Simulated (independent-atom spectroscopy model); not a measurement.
Microprobe k-ratios of Cs₂TeI₆

Material: Cs₂TeI₆, density 4.789 g/cm³ (from a cell in the Crystallography Open Database). Simulated microprobe data: single-scattering Monte Carlo (8000 tracks, Dirac elastic cross sections, Joy-Luo stopping), k-ratios against notional pure-element standards, absorption on the way out, no fluorescence or Coster-Kronig feeding. H to Be give no line.

Input settings:

```yaml
task: "epma"
elements: ["Cs", "Te", "I"]
counts: [2, 1, 6]
density: 4.789   # g/cm^3
beam_energy: 10.0   # keV
take_off_angle: 40   # deg
```

Beam 10 keV at normal incidence, take-off angle 40°.

```
 line  mass share (%)  k-ratio  k / mass fraction  escaping fraction  mean depth (nm)
Cs Lα            23.0    0.229               0.99               0.97              140
Te Lα            11.0    0.108               0.98               0.95              150
 I Lα            65.9    0.662               1.00               0.96              150
```

Run: 0.36 s of CPU time on 1 thread of Intel(R) Xeon(R) Processor @ 2.60GHz (shared host), peak memory 0.87 GiB. The time includes the standards where they had not yet been cached.
